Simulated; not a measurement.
Here is a calculation.

input.yaml

```yaml
crystal:
  lattice:
    - [2.1411642013, 1.236201728, 7.58498069]
    - [-2.1411642013, 1.236201728, 7.58498069]
    - [0.0, -2.472403456, 7.58498069]
  atoms:
    - { symbol: Bi, position: [0.0, 0.0, 0.0] }
    - { symbol: Tl, position: [0.5, 0.5, 0.5] }
    - { symbol: Se, position: [0.26119637, 0.26119637, 0.26119637] }
    - { symbol: Se, position: [0.73880363, 0.73880363, 0.73880363] }
kpoints:
  mp_grid: { grid: [7, 7, 7] }
scf:
  occupations: { method: fermi_dirac, width: 0.05 }
hamiltonian:
  xc: pbesol
  pseudopotentials: { kind: all_electron, lapw: { basis_error: 0.002 } }
output:
  forces: true
  stress: true
relax:
  f_tol: 0.005
  max_steps: 60
  cell: {}
```

Potentials or basis: all-electron LAPW, scalar-relativistic.

The run is started by

```sh
$ dft run input.yaml --threads 2 --pin off --max-ram 8192MiB --backend cpu --events-out ev --progress --plain --runs-dir out
```

Predict the relaxed cell.

a = 7.783 Å, b = 7.783 Å, c = 7.783 Å, α = 31.60°, β = 31.60°, γ = 31.60°.

What does it give for the relaxed volume?

28.74 Å³/atom.

Step by step:
```tsv
step	energy change (eV)	largest force (eV/Å)	volume (Å³)
1	0.0000	0.0450	120.46
2	-0.0239	0.1885	115.05
3	-0.0303	0.0212	115.05
4	-0.0315	0.0019	115.10
5	-0.0316	0.0004	114.96
6	-0.0316	0.0004	114.96
```

The PBEsol cell relaxation behind this (4 atoms in its input) took 3.1 min of wall time on 2 threads of Intel Xeon at 2.5 GHz (Skylake/Cascade Lake), with a peak memory of 0.7 GiB. The host was shared with other jobs. The program was a development build.
